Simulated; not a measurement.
Relaxed bulk TiCo3:

```
Ti Co
1.0
     3.60473    0.00000    0.00000
     0.00000    3.60473    0.00000
     0.00000    0.00000    3.60473
Ti Co
1 3
Direct
  0.00000 0.00000 0.00000
  0.00000 0.50000 0.50000
  0.50000 0.00000 0.50000
  0.50000 0.50000 0.00000
```

Miller indices refer to the conventional cell of Pm-3m (No. 221), a = 3.605 Å, b = 3.605 Å, c = 3.605 Å, α = 90.00°, β = 90.00°, γ = 90.00°.

The (100) slab of 8 planes, 12.6 Å thick with 15 Å of vacuum as cut; outer planes TiCo (top) and Co (bottom).

The calculation used an electronic-structure code, DFT PBE, scalar-relativistic, plane waves, PAW. Cutoff 420 eV; k points 10×10×1 on the computed 16-atom cell (Γ-centred); Gaussian smearing, width 0.10 eV; collinear spin. A dipole correction removes the field between periodic images along c.

With the atoms at the bulk's places:

```
Surface energy (mean of both faces)                          : 2.63 J/m²
Work function                                                : 4.57 eV (top), 4.39 eV (bottom)
Dipole of the slab along +c, per cell                        : -0.01 e·Å
Sequence of site moments over 0.05 μB in size, bottom to top : Co 1.61, Co 1.61, Ti -0.43, Co 1.12, Co 1.07, Co 1.07, Ti -0.38, Co 1.09, Co 1.10, Co 1.10, Ti -0.38, Co 1.09, Co 1.03, Co 1.03, Ti -0.42, Co 0.91 μB
```

Q: What changes when all atoms relax within this surface cell and its symmetry?

A: The energy falls by 0.053 J/m² a face, and the largest move is 0.15 Å.

* Surface energy (mean of both faces): 2.57 J/m²
* Work function: 4.38 eV (top), 4.36 eV (bottom)
* Sequence of site moments over 0.05 μB in size, bottom to top: Co 1.61, Co 1.61, Ti -0.42, Co 1.11, Co 1.03, Co 1.03, Ti -0.38, Co 1.08, Co 1.08, Co 1.08, Ti -0.37, Co 1.08, Co 0.96, Co 0.96, Ti -0.44, Co 0.99 μB

```
plane (bottom to top) atoms spacing to next, bulk (Å) relaxed (Å) change (%) rumpling (Å)
                    1    Co2                      1.802        1.774        -1.6         0.000
                    2   TiCo                      1.802        1.801        -0.1         0.103
                    3    Co2                      1.802        1.804        +0.1         0.000
                    4   TiCo                      1.802        1.795        -0.4         0.006
                    5    Co2                      1.802        1.806        +0.2         0.000
                    6   TiCo                      1.802        1.811        +0.5         0.016
                    7    Co2                      1.802        1.680        -6.8         0.000
                    8   TiCo                                                             0.099
```

Wall times, where recorded: PBE cell relaxation (4 atoms), 2.1 min on one thread; PBE single point (2 runs, 4 to 16 atoms), 11 s to 4.6 min each on 4 threads; PBE relaxation (16 atoms), 15 min on 4 threads. They ran on AMD EPYC 7R43 (Zen 3). Launch command of the longest: `dft run input.yaml --threads 4 --pin off --max-ram 10240MiB --backend cpu --events-out ev --progress --plain --runs-dir out`. The times give a sense of scale, and aren't a controlled comparison. The hosts were shared, so the times are rough. The program was a development build.
